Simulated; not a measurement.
A run on a 6-atom cell of ZnS (R3m) from a materials database left the output below. Cell and atoms come from a relaxation with r2SCAN.

Structure:
```
Zn S
1.0
     1.90346    1.09897    9.35486
    -1.90346    1.09897    9.35486
     0.00000   -2.19793    9.35486
Zn S
3 3
Cartesian
  0.0000 0.0000 28.0639
  0.0000 0.0000 6.2381
  0.0000 0.0000 12.4763
  0.0000 0.0000 2.3369
  0.0000 0.0000 14.8136
  0.0000 0.0000 8.5711
```

Abridged output:
```
scf.n_extra_bands = 5 over 27 filled bands (N_el = 54.0): the run solves 32 bands
Functional definition: SPW92
Crystal: 6 atoms, lattice volume = 117.413 Å³
Basis set: ecut = 420 eV, 2317 PW (Γ), FFT grids on a1−a3, a2−a3, a3
Symmetry: 6 space group operations
Space group: R3m (ITA 160)
k-points: 65 of 512 (time reversal used)
preconditioner: auto → Resta (q_TF=auto, 2.397 Å⁻¹)  ε∞=7.0  [insulator: Δε(μ)=1.869 eV  ℏωp=25.2 eV]
SCF 1 converged in 7 iterations: F = -12352.228330 eV  dr2 = 6.95e-8
NSCF: frozen V_eff on 8 k-points
Free energy (F): -12352.228330 eV
Fermi energy:    5.624913 eV
--- Per-component energies (eV) ---
  E_band       = -1.073491
  E_kinetic    = 716.467808
  E_local      = -6127.889155
  E_nonlocal   = 1939.035261
  E_hartree    = 2553.391512
  E_xc         = -695.191785
  E_vxc        = -423.675244
  E_paw        = -6975.910670
  E_vpaw       = -1211.796788
  E_ewald      = -3767.261202
  E_core_change = 5.131017
--- Forces (eV/Å), atoms counted from 1 ---
  atom   1  Zn      0.00000      0.00000    -0.00435
  atom   2  Zn      0.00000      0.00000      0.00301
  atom   3  Zn      0.00000      0.00000    -0.00432
  atom   4  S       0.00000      0.00000      0.00638
  atom   5  S       0.00000      0.00000      0.00121
  atom   6  S       0.00000      0.00000    -0.00191
--- Stress (GPa, compression-positive) ---
       -3.978777       0.000000       0.000000
        0.000000      -3.978777       0.000000
        0.000000       0.000000      -3.980343
  P = ⅓ Tr σ = -3.9793 GPa (-39.793 kbar)
--- Band table (eV; the first three rows and the last of 65) ---
  k-point 0: bands = […, 4.9247, 4.9302, 4.9302, 5.5675, 5.6249, 5.6249, 7.5620, 8.7299, 8.8810, 11.7718, …]
  k-point 1: bands = […, 4.3205, 4.6653, 4.6806, 4.7427, 5.4315, 5.4896, 8.3886, 9.4185, 9.5879, 11.3830, …]
  k-point 2: bands = […, 3.2645, 3.5180, 4.1841, 4.2784, 5.0384, 5.1629, 9.1600, 9.7207, 9.9379, 10.9582, …]
  k-point 64: bands = […, 4.7205, 4.7205, 5.3708, 5.3708, 5.3823, 5.3823, 8.5808, 8.7061, 8.8434, 11.6893, …]
```

bands.tsv, columns around the gap (it counts bands from 0):
```tsv
# k_distance	band_22	band_23	band_24	band_25	band_26	band_27	band_28	band_29	band_30
# fermi_ev = 5.624913
# [0, 0, 0] at k_distance = 0.000000
# [-0.5, -0.5, -0.5] at k_distance = 0.335825
# [-0.5, -0.1758669768, -0.8241330232] at k_distance = 1.405762
# [-0.1758669768, 0.1758669768, -0.5] at k_distance = 1.635742
# [0, 0, -0.5] at k_distance = 2.216265
# [0, 0.3379334884, -0.3379334884] at k_distance = 2.785285
# [-0.3379334884, 0, -0.6620665116] at k_distance = 3.010708
# [-0.5, 0, -0.5] at k_distance = 3.545677
# levels_relative_to = fermi_ev
0.000	-0.695	-0.695	-0.057	0.000	0.000	1.937	3.105	3.256	6.147
0.336	-0.904	-0.254	-0.254	-0.243	-0.243	2.956	3.081	3.218	6.064
1.406	-3.101	-2.514	-2.256	-1.725	-1.460	4.279	4.483	5.258	5.389
1.636	-3.101	-2.514	-2.256	-1.725	-1.460	4.279	4.483	5.258	5.389
2.216	-2.200	-1.975	-1.965	-1.330	-0.899	3.114	3.688	3.851	4.698
2.785	-3.102	-2.554	-2.156	-1.796	-1.460	4.210	4.743	4.846	5.686
3.011	-3.102	-2.554	-2.156	-1.796	-1.460	4.210	4.743	4.846	5.686
3.546	-2.279	-1.923	-1.297	-1.292	-1.289	3.117	3.432	4.076	4.772
```
In order the rows are Γ, T, H₂, H₀, L, S₀, S₂, F.

Question: What input produced it? Give the YAML.

Answer:
```yaml
crystal:
  # lattice and atoms as above
kpoints:
  mp_grid: { grid: [8, 8, 8] }
  band_path:
    path:
      - [0.0, 0.0, 0.0]
      - [-0.5, -0.5, -0.5]
      - [-0.5, -0.1758669768, -0.8241330232]
      - [-0.1758669768, 0.1758669768, -0.5]
      - [0.0, 0.0, -0.5]
      - [0.0, 0.3379334884, -0.3379334884]
      - [-0.3379334884, 0.0, -0.6620665116]
      - [-0.5, 0.0, -0.5]
    npoints: 1
hamiltonian:
  xc: lda
scf:
  occupations: { method: fixed }
  n_extra_bands: 5
output:
  forces: true
  stress: true
  eigenvalues: true
```
A single point prints forces and stress when the output block asks for them. Not every key shows in the log; this is the file that was used, less any keys that only write grids.

Command: `dft run input.yaml --threads 4 --pin off --max-ram 5529MiB --backend cpu --events-out ev --progress --plain --runs-dir out`. Wall time 8.2 s on 4 threads of Arm Neoverse V1, with other jobs on the host, load about 0.5 per core; peak host memory 0.48 GiB.

The values are computed, spin-unpolarised, and not measurements.
